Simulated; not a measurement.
Crystal: Ta2O5.

```
Ta O
1.0
     4.41862   -3.32676    0.00000
     4.41862    3.32676    0.00000
    -4.17589    0.00000    4.45973
Ta O
2 5
Direct
  0.79473 0.76807 0.88091
  0.23193 0.20527 0.11909
  0.01684 0.50278 0.03111
  0.10721 0.08208 0.27369
  0.91792 0.89279 0.72631
  0.49722 0.98316 0.96889
  0.54314 0.45686 0.50000
```

The cell comes from a database or a generator and needn't be the stable form of this composition.

- Program: an electronic-structure code
- Task: relaxation of cell and atoms
- Functional: BLYP
- Potentials or basis: built-in PAW
- Cutoff: 420 eV (not typed: the program's choice for these potentials)
- k mesh: 6 × 6 × 6
- Occupations: fermi-dirac, width 0.05 eV
- Spin: no spin polarisation

At the start: volume 18.73 Å³/atom.

Where does the relaxation end?

It ends after 9 steps and the volume is 19.12 Å³/atom (+2.1 %); space group C2/m (No. 12, to 0.05 Å).

Step by step:
```csv
step,energy change (eV),largest force (eV/Å),volume (Å³)
1,0.0000,0.1455,131.11
2,-0.0038,0.2536,134.19
3,-0.0119,0.1088,134.04
4,-0.0306,0.0837,133.81
5,-0.0315,0.0349,133.70
6,-0.0317,0.0034,133.67
7,-0.0419,0.0034,133.67
8,-0.0415,0.0043,133.85
9,-0.0421,0.0044,133.85
```

Final structure:
```
CELL_PARAMETERS angstrom
4.40420 -3.36472 0.02903
4.40420 3.36472 0.02903
-4.13296 0.00000 4.48890
ATOMIC_POSITIONS crystal
Ta 0.79498 0.76385 0.87867
Ta 0.23615 0.20502 0.12133
O 0.01557 0.48443 0.00000
O 0.10819 0.07703 0.27118
O 0.92297 0.89181 0.72882
O 0.51557 0.98443 0.00000
O 0.51557 0.48443 0.50000
```

Caveat: the plane-wave basis is chosen anew once the cell has moved, so the energies of steps on either side of that aren't comparable; the pressure holds a Pulay correction of +0.5 GPa for the finite cutoff; the PAW data sets come from PBE, with cores solved anew for the run's functional, which leaves a small shift of forces and pressure.

Cost: the BLYP cell relaxation behind this (7 atoms in its input) took 31 s of wall time on 4 threads of Intel Xeon 6975P-C (Granite Rapids), with a peak memory of 0.66 GiB. Command: `dft run input.yaml --threads 4 --pin off --max-ram 11264MiB --backend cpu --events-out ev --progress --plain --runs-dir out`. The host was shared with other jobs. The program was a development build.
